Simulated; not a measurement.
Runs of the program on NbC (Niobocarbide). Symmetry: Fm-3m, No. 225, cubic system. Conventional cell: a = 4.469 Å, b = 4.469 Å, c = 4.469 Å, α = 90.00°, β = 90.00°, γ = 90.00°. Around Nb (site symmetry m-3m) lie 6 C at 2.23 Å. C (site symmetry m-3m) is surrounded by 6 Nb at 2.23 Å.

```csv
task,level,potentials or basis,spin,cell,k mesh,cutoff (eV),smearing,atoms under strain,other keys,mesh quality,gap on the mesh (eV),pressure (GPa),moment (μB)
projected density of states,r2SCAN0+D3(BJ),built-in PAW,"SOC, no magnetisation",as given,5 × 5 × 5,500,cold 0.01 eV,-,-,coarse,none,-8.0,-
projected density of states,BLYP,SSSP efficiency PAW,off,"atoms moved at random, drawn with an rms of 0.05 Å",8 × 8 × 8,612,methfessel-paxton 0.1 eV,-,-,not flagged,none,14.5,-
electric field gradients,r2SCAN+D4,built-in PAW earlier set,off,volume scaled by 0.8,10 × 10 × 10,820,methfessel-paxton 0.1 eV,-,-,not flagged,none,(b),-
elastic constants,BPBE,built-in PAW,"collinear, ferromagnetic start",as given,7 × 7 × 7,420,fermi-dirac 0.15 eV,relaxed,accuracy = medium,not flagged,none,(a),0.00
density of states,r2SCAN50,SSSP precision PAW,off,volume scaled by 0.8,6 × 6 × 6,612,fermi-dirac 0.05 eV,-,-,coarse,none,104.9,-
relaxation of the atoms,LDA+D3(BJ),JTH PAW,off,"atoms relaxed from: atoms moved at random, drawn with an rms of 0.15 Å",8 × 8 × 8,1170,fermi-dirac 0.15 eV,-,hamiltonian.dispersion = d3bj,not flagged,-,-16.2,-
density of states,B3LYP,built-in PAW polarizable,off,volume scaled by 0.88,6 × 6 × 6,420,methfessel-paxton 0.1 eV,-,-,coarse,none,60.5,-
atomic charges,RPBE,built-in PAW,"collinear, ferromagnetic start",cell strained at random at fixed volume,8 × 8 × 8,420,methfessel-paxton 0.1 eV,-,-,not flagged,none,7.1,0.00
```

Task: Fill in the values left out.

Result: (a) 3.6; (b) 113.2.

Caveats: some runs use coarse meshes; the PAW data sets come from PBE, with cores solved anew for the run's functional, which leaves a small shift of forces and pressure (some runs); the thresholds are loose for stress (some runs); pairwise dispersion overbinds metals, which lowers pressure and volume (some runs); the dispersion damping was fitted for another functional or another form of the correction (some runs); the cell is more than 3 GPa from zero pressure, which shifts response properties (some runs); elastic constants of metals need much finer meshes, so these are rough (some runs); the starting moments weren't kept (some runs).

A k mesh can miss the band edges, and rows without SOC leave out spin-orbit coupling on Nb.

A gap of «none» marks a metal or a gap under the smearing width.

Timing: 8 timed runs behind this (inputs of 2 atoms) took 7.8 to 93 s of wall time each (median 43 s), on one thread of Arm Neoverse V1. Among them: BPBE elastic-constant run, 7.8 s; LDA+D3(BJ) relaxation, 65 s. Launch command: `dft run input.yaml --threads 1 --pin off --max-ram 2560MiB --backend cpu --events-out ev --progress --plain --runs-dir out`. The times give a sense of scale, and aren't a controlled comparison. The hosts were shared, and the program was a development build.
